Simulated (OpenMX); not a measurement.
# SnS under changes of volume

One of the cells (35.506 Å³/atom); the others are scaled copies at fixed shape and fractional positions:

```
CELL_PARAMETERS angstrom
0.00000 3.28677 3.28677
3.28677 0.00000 3.28677
3.28677 3.28677 0.00000
ATOMIC_POSITIONS crystal
Sn 0.00000 0.00000 0.00000
S 0.25000 0.25000 0.25000
```

Measurements of this composition are mostly on another form, of space group No. 62.

* Program: OpenMX 3.8.5
* Functional: PBE
* Potentials or basis: OpenMX 2013 PBE set, Sn7.0-s3p2d2, S7.0-s2p2d1f1, fixed grid of 50 × 50 × 50 points
* k mesh: 7 × 7 × 7
* Occupations: fermi-dirac, width 0.05 eV
* Spin: no spin polarisation

```csv
volume (Å³/atom),energy over the lowest point (meV/atom),gap on the mesh (eV)
32.722,?,?
33.418,9.71,0.26
34.114,2.86,0.32
35.506,0.00,0.44
36.203,3.23,0.48
36.899,9.10,0.53
```

Question: What does the run at 32.722 Å³/atom give?

Answer: Energy over the lowest point 20.53 meV/atom; gap on the mesh 0.20 eV.

Worked out: A Birch-Murnaghan fit of order 3 (a polynomial in V^(-2/3)) to the other rows has its minimum at 35.10 Å³/atom with B0 = V·E''(V) = 37 GPa and B' = 4.8. It gives 20.78 meV/atom at 32.722 Å³/atom, against the run's 20.53. A parabola through the other rows of the gap, of slope 3.41 eV per unit of ln V there, extrapolates to 0.19 eV, against the run's 0.20.

Energies are extrapolated to zero smearing.

Caveats: the basis has few d functions beyond the semicore shells, which can make volumes several per cent too large; spin-orbit coupling is left out, which moves the levels of the heavy elements; an odd mesh through Γ misses points on the zone boundary, where band edges often lie; the basis of atomic orbitals isn't converged, which shifts pressures, moduli and gaps.

Run times: 6 timed runs behind this (PBE single point; inputs of 2 atoms) took 39 to 43 s of wall time each (median 41 s), on one thread of Arm Neoverse V2. Launch command: `openmx SnS.dat -nt 1 > SnS.std`. The hosts were shared with other jobs.
